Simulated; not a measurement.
# Orbital-resolved density of states of In2Au

```xyz
3
Lattice="0.0000 3.2510 3.2510 3.2510 0.0000 3.2510 3.2510 3.2510 0.0000" Properties=species:S:1:pos:R:3 pbc="T T T"
In    1.6255    1.6255    1.6255
In    4.8765    4.8765    4.8765
Au    0.0000    0.0000    0.0000
```

Atom numbers follow the list: In1, In2, Au3.

The geometry is COD entry 9009001, unchecked; take it as a test cell.

Spin–orbit coupling is left out, though it moves levels of the heavy atoms by tenths of an eV or more.

Computed with DFT, PBE, all-electron LAPW, scalar-relativistic.

Sampling and basis: a Γ-centred 10×10×10 k mesh, Fermi–Dirac smearing of 0.05 eV, basis error target 0.5 meV/atom, no spin polarisation.

States per eV for one atom of each kind, in 0.4 eV bins named by their centres, from the Fermi level, projected on a minimal set of Löwdin-orthogonalised atomic shells; orbitals are real harmonics on the Cartesian axes, equal curves share a column, and empty bins are left out, as is all above 5.3 eV, near the top of the computed bands.

Au3 5d:

```
# E all dz2=dx2-y2 dxz=dyz=dxy
-8.7 0.01 0.00 0.00
-8.3 0.04 0.00 0.01
-7.9 0.10 0.00 0.03
-7.5 0.13 0.00 0.04
-7.1 0.16 0.00 0.05
-6.7 0.20 0.00 0.06
-6.3 2.30 0.01 0.76
-5.9 0.53 0.05 0.14
-5.5 5.70 0.87 1.32
-5.1 6.25 1.54 1.05
-4.7 5.68 2.04 0.53
-4.3 0.81 0.12 0.19
-3.9 0.35 0.05 0.08
-3.5 0.23 0.03 0.06
-3.1 0.26 0.03 0.06
-2.7 0.21 0.02 0.06
-2.3 0.16 0.01 0.05
-1.9 0.16 0.03 0.04
-1.5 0.15 0.03 0.03
-1.1 0.12 0.02 0.03
-0.7 0.10 0.02 0.02
-0.3 0.08 0.01 0.02
0.1 0.07 0.01 0.02
0.5 0.07 0.01 0.02
0.9 0.07 0.00 0.02
1.3 0.07 0.00 0.02
1.7 0.08 0.01 0.02
2.1 0.11 0.01 0.03
2.5 0.07 0.00 0.02
2.9 0.03 0.00 0.01
3.3 0.04 0.01 0.01
3.7 0.08 0.01 0.02
4.1 0.07 0.01 0.02
4.5 0.04 0.00 0.01
4.9 0.05 0.00 0.01
```

In1 5p:

```
# E all pz=px=py
-9.9 0.01 0.00
-9.5 0.03 0.01
-9.1 0.06 0.02
-8.7 0.08 0.03
-8.3 0.11 0.04
-7.9 0.15 0.05
-7.5 0.12 0.04
-7.1 0.09 0.03
-6.7 0.05 0.02
-6.3 0.31 0.10
-5.9 0.07 0.02
-5.5 0.46 0.15
-5.1 0.20 0.07
-4.7 0.15 0.05
-4.3 0.19 0.06
-3.9 0.15 0.05
-3.5 0.16 0.05
-3.1 0.20 0.07
-2.7 0.21 0.07
-2.3 0.20 0.07
-1.9 0.33 0.11
-1.5 0.42 0.14
-1.1 0.39 0.13
-0.7 0.36 0.12
-0.3 0.33 0.11
0.1 0.31 0.10
0.5 0.30 0.10
0.9 0.27 0.09
1.3 0.24 0.08
1.7 0.27 0.09
2.1 0.44 0.15
2.5 0.30 0.10
2.9 0.18 0.06
3.3 0.28 0.09
3.7 0.55 0.18
4.1 0.55 0.18
4.5 0.42 0.14
4.9 0.62 0.21
```

In1 5s:

```
# E all
-9.9 0.03
-9.5 0.07
-9.1 0.09
-8.7 0.11
-8.3 0.13
-7.9 0.18
-7.5 0.16
-7.1 0.15
-6.7 0.11
-6.3 0.75
-5.9 0.04
-5.5 0.04
-5.1 0.02
-4.7 0.02
-4.3 0.11
-3.9 0.09
-3.5 0.09
-3.1 0.12
-2.7 0.12
-2.3 0.11
-1.9 0.11
-1.5 0.10
-1.1 0.10
-0.7 0.10
-0.3 0.10
0.1 0.11
0.5 0.10
0.9 0.11
1.3 0.12
1.7 0.16
2.1 0.28
2.5 0.17
2.9 0.09
3.3 0.12
3.7 0.15
4.1 0.08
4.5 0.04
4.9 0.06
```

Au3 6s:

```
# E all
-9.9 0.03
-9.5 0.08
-9.1 0.09
-8.7 0.11
-8.3 0.12
-7.9 0.15
-7.5 0.12
-7.1 0.08
-6.7 0.04
-5.9 0.02
-5.5 0.04
-5.1 0.06
-4.7 0.21
-4.3 0.13
-3.9 0.11
-3.5 0.09
-3.1 0.08
-2.7 0.07
-2.3 0.06
-1.9 0.05
-1.5 0.05
-1.1 0.04
-0.7 0.04
-0.3 0.04
0.1 0.03
0.5 0.02
0.9 0.02
1.3 0.02
1.7 0.04
2.1 0.08
2.5 0.06
2.9 0.14
3.3 0.19
3.7 0.33
4.1 0.25
4.5 0.15
4.9 0.26
```

Time and hardware: the run behind this (3 atoms in its input) took 67 s of wall time on one thread of Arm Neoverse V2, with a peak memory of 0.61 GiB. The command was `dft run input.yaml --threads 1 --pin off --max-ram 4096MiB --backend cpu --events-out ev --progress --plain --runs-dir out`. The host was shared, and the program was a development build.
